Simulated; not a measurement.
# What DFT gives for YbGe2Ru2

```yaml
crystal:
  lattice:
    - [0.00000, 4.26634, 0.00000]
    - [4.26634, 0.00000, 0.00000]
    - [2.13317, 2.13317, -4.95506]
  atoms:
    - { symbol: Ge, position: [0.37500, 0.37500, 0.25000] }
    - { symbol: Ge, position: [0.62500, 0.62500, 0.75000] }
    - { symbol: Ru, position: [0.75000, 0.25000, 0.50000] }
    - { symbol: Ru, position: [0.25000, 0.75000, 0.50000] }
    - { symbol: Yb, position: [0.00000, 0.00000, 0.00000] }
```

Level: PBE, with U_eff = 3.91 eV on Ru d, U_eff = 6.96 eV on Yb f (all-electron-ortho-atomic projectors), spin-orbit coupling; 420 eV; 5×5×5 Γ-centred mesh; fermi-dirac occupations (width 0.1 eV); the program, fixed geometry.

The state carries no moments; the state need not be the lowest.

**Charges.** Bader charges in e: Yb +1.35, Ge -0.03, Ru -0.64. In the mean Yb gives up most and Ru takes most.
**Forces.** The largest is on Ge1 (and as large on other atoms): 1.33 eV/Å, components (0.00, 0.00, -1.33). It makes 60° with the line to a nearest neighbour, Ru3 at 2.47 Å.
**Stress.** The pressure is -0.2 GPa (compression positive), so with the atoms held at these fractions the cell is close to zero pressure; the forces are large, so a full relaxation may end otherwise. The principal stresses -0.8, -0.8, 0.9 GPa differ, so its shape would change too.
**Electronic structure.** It is a metal, with about 2.1 states/eV a cell as the mean within 0.25 eV of the Fermi level, mostly Ru d (55 %), Ge p (21 %) and Yb d (13 %).

Origin: a database entry at a rescaled volume. Caveats: the k mesh is coarse if the cell is a metal; the SCF threshold is loose for a stress.

Timing: the run behind this (5 atoms in its input) took 2.7 min (wall time) on 2 threads (processor not recorded). The program was a development build.
